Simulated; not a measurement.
# How the vibrations of Al change with volume

Level of theory: DFT LDA, scalar-relativistic, plane waves, PAW. Cutoff 420 eV, 20×20×20 k-points (Γ-centred), Fermi-Dirac smearing of 0.15 eV. No spin polarisation. Phonons by linear response, acoustic sum rule imposed.

Relaxed structure:
```xyz
1
Lattice="0.0000 1.9924 1.9924 1.9924 0.0000 1.9924 1.9924 1.9924 0.0000" Properties=species:S:1:pos:R:3 pbc="T T T"
Al    0.0000    0.0000    0.0000
```

In a metal, frequencies depend on the k mesh and the smearing, soft modes most. Some empty bands missed the eigensolver's threshold.

Cells at 0.98 and 1.02 times the equilibrium volume were relaxed in shape and atoms as far as symmetry leaves them free; γ = −d ln ν / d ln V, modes matched by rank. Linear response on a 2×2×2 q mesh; q in fractions of the reciprocal vectors.

(1) Give the frequencies (cm⁻¹) at the three volumes and the mode Grüneisen parameters.

(2) What pressures hold the two strained cells, and what bulk modulus follows?

Results:

(1)
| q | 0.98 V | V | 1.02 V | γ | degeneracy |
| --- | --- | --- | --- | --- | --- |
| 0.00 0.00 -0.50 | 150 | 143 | 136 | 2.36 | 2 |
| 0.00 0.00 -0.50 | 341 | 328 | 315 | 1.95 | 1 |
| 0.00 -0.50 -0.50 | 208 | 198 | 189 | 2.43 | 2 |
| 0.00 -0.50 -0.50 | 337 | 325 | 313 | 1.84 | 1 |

(2) 1.76 GPa at 0.98 V and -1.58 GPa at 1.02 V, so B = −dP/d ln V ≈ 83 GPa.

Cost: 6 runs of about 1.7 core-minutes in all, on AMD EPYC 7R43 (Zen 3) (shared hosts).